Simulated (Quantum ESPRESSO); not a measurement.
# AlP (F-43m) in Quantum ESPRESSO: further runs, part 2 of 2

Quantum ESPRESSO 7.5. The steps go on from the part before.

### Step 4. Single point, PBEsol, non-collinear spin, zero start, spin-orbit coupling

scf.in

```
&CONTROL
  calculation = 'scf'
  prefix = 'pwscf'
  outdir = './tmp'
  pseudo_dir = './pseudo'
/
&SYSTEM
  ibrav = 0
  nat = 2
  ntyp = 2
  ecutwfc = 44
  nbnd = 18
  occupations = 'smearing'
  smearing = 'fd'
  degauss = 0.00367493
  noncolin = .true.
  lspinorb = .true.
  force_symmorphic = .true.
/
&ELECTRONS
  conv_thr = 4d-10
  electron_maxstep = 120
  mixing_beta = 0.5
/
ATOMIC_SPECIES
P     30.9738 P.upf
Al    26.9815 Al.upf
CELL_PARAMETERS angstrom
   0.0000000000    2.7255000000    2.7255000000
   2.7255000000    0.0000000000    2.7255000000
   2.7255000000    2.7255000000    0.0000000000
ATOMIC_POSITIONS crystal
P      0.7500000000    0.7500000000    0.7500000000
Al     0.0000000000    0.0000000000    0.0000000000
K_POINTS automatic
8 8 8 0 0 0
```

nscf.in

```
&CONTROL
  calculation = 'nscf'
  prefix = 'pwscf'
  outdir = './tmp'
  pseudo_dir = './pseudo'
/
&SYSTEM
  ibrav = 0
  nat = 2
  ntyp = 2
  ecutwfc = 44
  nbnd = 248
  occupations = 'fixed'
  noncolin = .true.
  lspinorb = .true.
  force_symmorphic = .true.
/
&ELECTRONS
  conv_thr = 1d-08
  diago_full_acc = .true.
  diago_thr_init = 1d-06
/
ATOMIC_SPECIES
P     30.9738 P.upf
Al    26.9815 Al.upf
CELL_PARAMETERS angstrom
   0.0000000000    2.7255000000    2.7255000000
   2.7255000000    0.0000000000    2.7255000000
   2.7255000000    2.7255000000    0.0000000000
ATOMIC_POSITIONS crystal
P      0.7500000000    0.7500000000    0.7500000000
Al     0.0000000000    0.0000000000    0.0000000000
K_POINTS automatic
6 6 6 0 0 0
```

Potentials or basis: PseudoDojo 0.4 FR PBEsol standard.

On the command line:

```bash
OMP_NUM_THREADS=1 pw.x -in scf.in > scf.out
OMP_NUM_THREADS=1 pw.x -in nscf.in > nscf.out
```

scf.out:

```text
This program is part of the open-source Quantum ESPRESSO suite
     for quantum simulation of materials; please cite
[... 9 lines left out ...]
     --------------------
     sticks:   dense  smooth     PW     G-vecs:    dense   smooth      PW
     Sum         649     649    199                10849    10849    1893

     Using Slab Decomposition

     bravais-lattice index     =            0
     lattice parameter (alat)  =       7.2838  a.u.
     unit-cell volume          =     273.2531 (a.u.)^3
     number of atoms/cell      =            2
     number of atomic types    =            2
     number of electrons       =         8.00
     number of Kohn-Sham states=           18
     kinetic-energy cutoff     =      44.0000  Ry
     charge density cutoff     =     176.0000  Ry
     scf convergence threshold =      4.0E-10
     mixing beta               =       0.5000
     number of iterations used =            8  plain     mixing
     Exchange-correlation= PBESOL
                           (   1   4  10   8   0   0   0)
     Non magnetic calculation with spin-orbit

     celldm(1)=   7.283834  celldm(2)=   0.000000  celldm(3)=   0.000000
     celldm(4)=   0.000000  celldm(5)=   0.000000  celldm(6)=   0.000000

     crystal axes: (cart. coord. in units of alat)
               a(1) = (   0.000000   0.707107   0.707107 )
               a(2) = (   0.707107   0.000000   0.707107 )
               a(3) = (   0.707107   0.707107   0.000000 )

     reciprocal axes: (cart. coord. in units 2 pi/alat)
               b(1) = ( -0.707107  0.707107  0.707107 )
               b(2) = (  0.707107 -0.707107  0.707107 )
               b(3) = (  0.707107  0.707107 -0.707107 )

     PseudoPot. # 1 for P  read from file:
     P.upf
     Pseudo is Norm-conserving + core correction, Zval =  5.0
     Generated using ONCVPSP code by D. R. Hamann
     Using radial grid of 1298 points, 10 beta functions with:
                l(1) =   0
                l(2) =   0
                l(3) =   1
                l(4) =   1
                l(5) =   1
                l(6) =   1
                l(7) =   2
                l(8) =   2
                l(9) =   2
               l(10) =   2

     PseudoPot. # 2 for Al read from file:
     Al.upf
     Pseudo is Norm-conserving + core correction, Zval =  3.0
     Generated using ONCVPSP code by D. R. Hamann
     Using radial grid of 1876 points, 10 beta functions with:
                l(1) =   0
                l(2) =   0
                l(3) =   1
                l(4) =   1
                l(5) =   1
                l(6) =   1
                l(7) =   2
                l(8) =   2
                l(9) =   2
               l(10) =   2

     atomic species   valence    mass     pseudopotential
     P                 5.00    30.97380     P ( 1.00)
     Al                3.00    26.98150     Al( 1.00)

     24 Sym. Ops. (no inversion) found

   Cartesian axes

     site n.     atom                  positions (alat units)
         1        P      tau(   1) = (   1.0606602   1.0606602   1.0606602  )
         2        Al     tau(   2) = (   0.0000000   0.0000000   0.0000000  )

     number of k points=    29  Fermi-Dirac smearing, width (Ry)=  0.0037
                       cart. coord. in units 2pi/alat
        k(    1) = (   0.0000000   0.0000000   0.0000000), wk =   0.0019531
        k(    2) = (   0.0883883   0.0883883  -0.0883883), wk =   0.0156250
        k(    3) = (   0.1767767   0.1767767  -0.1767767), wk =   0.0156250
        k(    4) = (   0.2651650   0.2651650  -0.2651650), wk =   0.0156250
        k(    5) = (  -0.3535534  -0.3535534   0.3535534), wk =   0.0078125
        k(    6) = (   0.1767767   0.0000000   0.0000000), wk =   0.0117188
[... 21 lines left out ...]
        k(   28) = (  -0.7071068   0.1767767  -0.0000000), wk =   0.0234375
        k(   29) = (  -0.7071068   0.3535534   0.0000000), wk =   0.0117188

     Dense  grid:    10849 G-vectors     FFT dimensions: (  32,  32,  32)

     Initial potential from superposition of free atoms

     starting charge       7.9975, renormalised to       8.0000
     Starting wfcs are   16 randomized atomic wfcs +    2 random wfcs

     Self-consistent Calculation

     iteration #  1     ecut=    44.00 Ry     beta= 0.50
     Davidson diagonalization with overlap
     ethr =  1.00E-02,  avg # of iterations =  7.1

     total energy              =     -18.55329985 Ry
     estimated scf accuracy    <       0.08867540 Ry

     iteration #  2     ecut=    44.00 Ry     beta= 0.50
     Davidson diagonalization with overlap
     ethr =  1.11E-03,  avg # of iterations =  1.9
[... 25 lines left out ...]
     iteration #  6     ecut=    44.00 Ry     beta= 0.50
     Davidson diagonalization with overlap
     ethr =  2.92E-08,  avg # of iterations =  1.7

     total energy              =     -18.56588920 Ry
     estimated scf accuracy    <       0.00000002 Ry

     iteration #  7     ecut=    44.00 Ry     beta= 0.50
     Davidson diagonalization with overlap
     c_bands:  1 eigenvalues not converged
     ethr =  2.59E-10,  avg # of iterations =  4.5

     total energy              =     -18.56588923 Ry
     estimated scf accuracy    <       0.00000002 Ry

     iteration #  8     ecut=    44.00 Ry     beta= 0.50
     Davidson diagonalization with overlap
     ethr =  2.55E-10,  avg # of iterations =  1.2

     End of self-consistent calculation

          k = 0.0000 0.0000 0.0000 (  1363 PWs)   bands (ev):

    -6.5341  -6.5341   4.9856   4.9856   5.0462   5.0462   5.0462   5.0462
     8.2412   8.2412   9.5123   9.5123   9.5400   9.5400   9.5400   9.5400
    13.8061  13.8061

          k = 0.0884 0.0884-0.0884 (  1357 PWs)   bands (ev):

    -6.3597  -6.3597   3.7794   3.7794   4.8558   4.8558   4.8951   4.8952
     8.6632   8.6632   9.8068   9.8068   9.8261   9.8262  10.0556  10.0556
    13.3000  13.3004
[... 13 lines left out ...]
          k =-0.3536-0.3536 0.3536 (  1350 PWs)   bands (ev):

    -4.8258  -4.8258  -0.5795  -0.5795   4.2348   4.2348   4.2734   4.2734
     7.7630   7.7630   9.7591   9.7591   9.7705   9.7706  13.1185  13.1185
    16.7380  16.7385

          k = 0.1768 0.0000 0.0000 (  1355 PWs)   bands (ev):

    -6.3012  -6.3012   3.8967   3.8967   4.5278   4.5278   4.5597   4.5597
     8.9004   8.9004   9.3539   9.3539  10.3215  10.3215  10.3312  10.3312
    12.3677  12.3678

          k = 0.2652 0.0884-0.0884 (  1346 PWs)   bands (ev):

    -5.9131  -5.9130   2.3746   2.3770   4.1655   4.1669   4.2422   4.2446
     8.6750   8.6765   9.7460   9.7526  10.7183  10.7195  10.9167  10.9168
    12.8062  12.8079
[... 19 lines left out ...]
          k =-0.0884-0.2652 0.2652 (  1348 PWs)   bands (ev):

    -5.5157  -5.5153   1.2183   1.2220   3.4052   3.4106   4.5750   4.5750
     8.9047   8.9085  10.0663  10.0707  10.2709  10.2710  11.7231  11.7311
    12.5607  12.5608

          k = 0.0000-0.1768 0.1768 (  1365 PWs)   bands (ev):

    -6.0782  -6.0781   2.8071   2.8113   3.9901   3.9960   4.8821   4.8822
     9.2188   9.2266   9.6663   9.6742   9.9642   9.9643  10.9905  10.9957
    12.3748  12.3750

          k = 0.3536 0.0000 0.0000 (  1355 PWs)   bands (ev):

    -5.6392  -5.6392   2.1093   2.1093   3.7018   3.7018   3.7259   3.7259
     7.7877   7.7877   9.0075   9.0075  12.0648  12.0648  12.0683  12.0683
    12.9437  12.9438

          k = 0.4419 0.0884-0.0884 (  1345 PWs)   bands (ev):

    -5.1124  -5.1120   1.0146   1.0183   3.0923   3.0975   3.4481   3.4485
     7.6685   7.6710   8.9145   8.9206  12.0342  12.0343  12.4737  12.4737
    15.0394  15.0409
[... 7 lines left out ...]
          k =-0.0884-0.4419 0.4419 (  1339 PWs)   bands (ev):

    -4.4733  -4.4717  -0.0382  -0.0289   1.8655   1.8752   3.7226   3.7227
     8.0413   8.0415  11.1028  11.1059  11.6746  11.6746  12.6260  12.6397
    14.1509  14.3800

          k = 0.0000-0.3536 0.3536 (  1340 PWs)   bands (ev):

    -4.9529  -4.9520   0.6327   0.6422   2.1334   2.1441   4.1727   4.1727
     8.7064   8.7080  11.0298  11.0432  11.1702  11.1705  11.5585  11.5808
    12.5792  12.5794

          k = 0.5303-0.0000 0.0000 (  1359 PWs)   bands (ev):

    -4.7172  -4.7172   0.4754   0.4754   3.0947   3.0947   3.1146   3.1146
     6.8439   6.8439   7.7836   7.7836  14.1476  14.1476  14.1573  14.1573
    15.4237  15.4241

          k =-0.0884-0.6187 0.6187 (  1343 PWs)   bands (ev):

    -4.2951  -4.2941  -0.0611  -0.0565   2.3827   2.3878   3.0390   3.0392
     6.9383   6.9410   8.2147   8.2202  14.2406  14.2419  14.2919  14.2921
    16.2680  16.2698

          k = 0.0000-0.5303 0.5303 (  1350 PWs)   bands (ev):

    -4.1843  -4.1824  -0.0462  -0.0345   1.5217   1.5332   3.2653   3.2654
     7.3326   7.3340  10.0570  10.0644  13.4288  13.4290  13.7073  13.7156
    14.3088  14.3194

          k =-0.7071 0.0000 0.0000 (  1362 PWs)   bands (ev):

    -4.1535  -4.1535  -0.3327  -0.3327   2.8798   2.8798   2.8985   2.8985
     6.4511   6.4511   7.3907   7.3907  16.0240  16.0240  16.0387  16.0387
    16.9966  16.9967

          k = 0.3536 0.1768 0.0000 (  1343 PWs)   bands (ev):

    -5.4519  -5.4515   1.4880   1.4936   3.0858   3.0945   4.0939   4.0988
     8.7934   8.7986   9.7820   9.7906  10.3833  10.3889  11.7849  11.7913
    13.3020  13.3083

          k =-0.2652-0.4419 0.6187 (  1346 PWs)   bands (ev):

    -4.8437  -4.8428   0.3610   0.3674   2.5129   2.5215   3.7016   3.7059
     8.8869   8.8954   9.7367   9.7430  10.9889  10.9988  12.0702  12.0768
    14.4318  14.4422
[... 13 lines left out ...]
          k =-0.0884-0.4419 0.6187 (  1347 PWs)   bands (ev):

    -4.2451  -4.2432   0.0255   0.0367   1.7651   1.7775   2.8195   2.8236
     8.3064   8.3100  10.1965  10.2057  11.4585  11.4626  13.3385  13.3445
    14.5348  14.5450

          k = 0.0000-0.3536 0.5303 (  1342 PWs)   bands (ev):

    -4.3717  -4.3699   0.1600   0.1733   1.6071   1.6213   3.1522   3.1560
     8.7757   8.7817  10.5647  10.5718  11.2034  11.2183  12.9072  12.9083
    14.0730  14.0776

          k =-0.7071 0.1768-0.0000 (  1350 PWs)   bands (ev):

    -4.1285  -4.1268  -0.1655  -0.1585   2.3160   2.3298   2.4647   2.4704
     7.5529   7.5559   8.5267   8.5340  13.6017  13.6090  13.9921  14.0052
    16.1663  16.1870

          k =-0.7071 0.3536 0.0000 (  1348 PWs)   bands (ev):

    -4.1023  -4.1000   0.0653   0.0797   1.7717   1.7938   2.1396   2.1469
     9.2423   9.2425  10.9295  10.9508  11.0686  11.0706  11.3164  11.3277
    16.2268  16.2527

     the Fermi energy is     5.7512 ev

!    total energy              =     -18.56588923 Ry
     estimated scf accuracy    <          2.9E-10 Ry
     smearing contrib. (-TS)   =      -0.00000000 Ry
     internal energy E=F+TS    =     -18.56588923 Ry

     The total energy is F=E-TS. E is the sum of the following terms:
     one-electron contribution =       3.35404945 Ry
     hartree contribution      =       1.80919028 Ry
     xc contribution           =      -6.26041841 Ry
     ewald contribution        =     -17.46871055 Ry

     convergence has been achieved in   8 iterations

=------------------------------------------------------------------------------=
   JOB DONE.
=------------------------------------------------------------------------------=
```

Run time: 2.3 min. Hardware: 1 thread of Arm Neoverse V2, shared host; peak memory 0.09 GiB.

What came out:

```yaml
Band_gap_on_the_k_mesh_mean-field_level: 1.40 eV, indirect (least direct gap 3.19 eV)
```

### Step 5. Overview

```tsv
potentials or basis	spin	k mesh	k mesh of the self-consistent run	gap on the mesh (eV)
PseudoDojo 0.4.1 SR PBEsol standard	off	18 × 18 × 18	18 × 18 × 18	1.43
PseudoDojo 0.4.1 SR PBEsol standard	off	6 × 6 × 6	8 × 8 × 8	1.43
PseudoDojo 0.4 FR PBEsol standard	non-collinear, zero start, SOC	6 × 6 × 6	8 × 8 × 8	1.40
```

Alike in all rows: task single point; level PBEsol; cell as given; cutoff (eV) 599; smearing fixed.

Total energies depend on the potentials used, so only differences within one code and one set of settings carry meaning.

### Step 6. Against experiment

Step 2. A measured gap of AlP is 2.505 eV (indirect; 4.2 K; a printed reference work, data compilation); the calculated 1.43 eV misses it by -1.08 eV. The value is that of PBEsol on a finite k mesh, which can miss the band edges, without temperature or zero-point motion. Semilocal functionals fall short of measured gaps as a rule.

Step 3. A measured gap of AlP is 2.505 eV (indirect; 4.2 K; a printed reference work, data compilation); the calculated 1.43 eV misses it by -1.08 eV. The value is that of PBEsol on a finite k mesh, which can miss the band edges, without temperature or zero-point motion. Semilocal functionals fall short of measured gaps as a rule.

Step 4. Measured gap of AlP: 2.505 eV (indirect; 4.2 K; a printed reference work, data compilation). This calculation gives 1.40 eV (-1.10 eV). The value is that of PBEsol on a finite k mesh, which can miss the band edges, without temperature or zero-point motion. Semilocal functionals fall short of measured gaps as a rule.
